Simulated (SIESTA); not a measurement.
# TaF3 under changes of volume

One of the cells (15.140 Å³/atom); the others are scaled copies at fixed shape and fractional positions:

```
Ta F
1.0
     3.92704    0.00000    0.00000
     0.00000    3.92704    0.00000
     0.00000    0.00000    3.92704
Ta F
1 3
Cartesian
  0.0000 0.0000 0.0000
  0.0000 0.0000 1.9635
  0.0000 1.9635 0.0000
  1.9635 0.0000 0.0000
```

| Property | Result |
| --- | --- |
| Program | SIESTA 5.4.2 |
| Functional | PBE |
| Potentials or basis | PseudoDojo 0.4 standard (PBE files) |
| Basis | DZP (energy shift 0.003 Ry; two zetas on semicore shells) |
| Grid cutoff | 800 Ry |
| Energy shift | 0.003 Ry |
| k mesh | 7 × 7 × 7 |
| Occupations | fermi-dirac, width 0.05 eV |
| Spin | no spin polarisation |

```tsv
volume (Å³/atom)	energy over the lowest point (meV/atom)	pressure (GPa)
13.953	330.14	44.5
14.250	?	?
14.547	186.38	33.7
15.140	78.05	24.9
15.437	35.60	21.0
15.734	0.00	17.5
```

**Question.** What does the run at 14.250 Å³/atom give?

**Answer.** Energy over the lowest point 253.24 meV/atom; pressure 38.7 GPa.

Worked out: A Birch-Murnaghan fit of order 3 (a polynomial in V^(-2/3)) to the other rows has no minimum within the range. It gives 253.49 meV/atom at 14.250 Å³/atom, against the run's 253.24, and -dE/dV = 38.7 GPa, against 38.7.

Energies are extrapolated to zero smearing.

Caveats: short orbitals over semicore shells can move pressures by several GPa; the basis of atomic orbitals isn't converged, which shifts pressures, moduli and gaps.

Run times: 6 timed runs behind this (PBE single point; inputs of 4 atoms) took 35 to 45 s of wall time each (median 40 s), on one thread of Arm Neoverse V2. Launch command of the longest: `siesta TaF3.fdf > TaF3.out 2>&1`. The hosts were shared with other jobs, which can slow a run.
